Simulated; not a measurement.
TlI: what changed settings do

All trials start from this input:

```yaml
crystal:
  lattice:
    - [4.198, 0.0, 0.0]
    - [0.0, 4.198, 0.0]
    - [0.0, 0.0, 4.198]
  atoms:
    - { symbol: Tl, position: [0.0, 0.0, 0.0] }
    - { symbol: I, position: [0.5, 0.5, 0.5] }
basis:
  ecutwfc: 420
kpoints:
  mp_grid: { grid: [4, 4, 4] }
hamiltonian:
  xc: pbe
scf:
  occupations: { method: gaussian, width: 0.1 }
output:
  forces: true
  stress: true
  eigenvalues: true
```

Command:

```bash
dft run input.yaml --threads 1 --pin off --max-ram 1331MiB --backend cpu --events-out ev --progress --plain --runs-dir out
```

The run converges in 6 SCF iterations on 10 irreducible k-points: pressure 1.37 GPa, gap on the sampled k-points 1.68 eV.

These settings were drawn at random to show what each does; none of the numbers is a converged property of the crystal. Each trial's input is given as a difference from the reference's; energies are extrapolated to zero smearing where there is one, and pressure is positive in compression. Charged cells sit in a uniform background, and their pressures hang on that convention.

Trial 1 (volume scaled):

```diff
 crystal:
   lattice:
-    - [4.198, 0.0, 0.0]
-    - [0.0, 4.198, 0.0]
-    - [0.0, 0.0, 4.198]
+    - [4.1612973818, 0.0, 0.0]
+    - [0.0, 4.1612973818, 0.0]
+    - [0.0, 0.0, 4.1612973818]
+total_charge: -0.5
 basis:
-  ecutwfc: 420
+  ecutwfc: 250
 kpoints:
-  mp_grid: { grid: [4, 4, 4] }
+  mp_grid: { grid: [4, 4, 4], shift: [0.1, 0.99, 0.78] }
 hamiltonian:
-  xc: pbe
+  xc: pw92
 scf:
-  occupations: { method: gaussian, width: 0.1 }
+  occupations: { method: fermi_dirac, width: 0.15 }
+  max_iter: 20
```

The run converges in 8 SCF iterations on 64 irreducible k-points: pressure -2.59 GPa (with the neutralising background of the charged cell) (unreliable at so low a cutoff), no gap. It warns that the cutoff lies under the recommended one, 420 eV for these potentials; that the mesh lowers the symmetry.

Trial 2:

```diff
 hamiltonian:
-  xc: pbe
+  xc: blyp
+  dispersion: d3bjatm
 scf:
-  occupations: { method: gaussian, width: 0.1 }
+  occupations: { method: gaussian }
```

The run converges in 6 SCF iterations on 10 irreducible k-points: pressure 0.77 GPa, gap on the sampled k-points 1.81 eV.

Trial 3:

```diff
 basis:
+  xc_grid: 2
 kpoints:
-  mp_grid: { grid: [4, 4, 4] }
+  mp_grid: { kspacing: 0.31 }
```

The run converges in 6 SCF iterations on 10 irreducible k-points: energy 9.08 meV per atom below the reference, pressure 1.20 GPa, gap on the sampled k-points 2.15 eV.

Trial 4:

```diff
 basis:
-  ecutwfc: 420
+  ecutwfc: 680
 scf:
+  n_extra_bands: 5
```

The run converges in 6 SCF iterations on 10 irreducible k-points: energy 1.14 meV per atom below the reference, pressure 1.37 GPa, gap on the sampled k-points 1.68 eV.

Trial 5:

```diff
 kpoints:
-  mp_grid: { grid: [4, 4, 4] }
+  mp_grid: { grid: [4, 4, 4], shift: [0, 0, 0.5] }
```

The run converges in 6 SCF iterations on 12 irreducible k-points: energy 9.05 meV per atom below the reference, pressure 1.20 GPa, gap on the sampled k-points 2.26 eV. It warns that the mesh lowers the symmetry.

Run times: 6 timed runs behind this (inputs of 2 atoms) needed 1.8 to 5.3 s of wall time each (median 2.3 s), on one thread (processor not recorded). For example: BLYP+D3(BJ)+ATM single point, 2.2 s; PBE single point (4 runs), 1.8 to 3.9 s each. This isn't a like-for-like benchmark. The program was a development build.
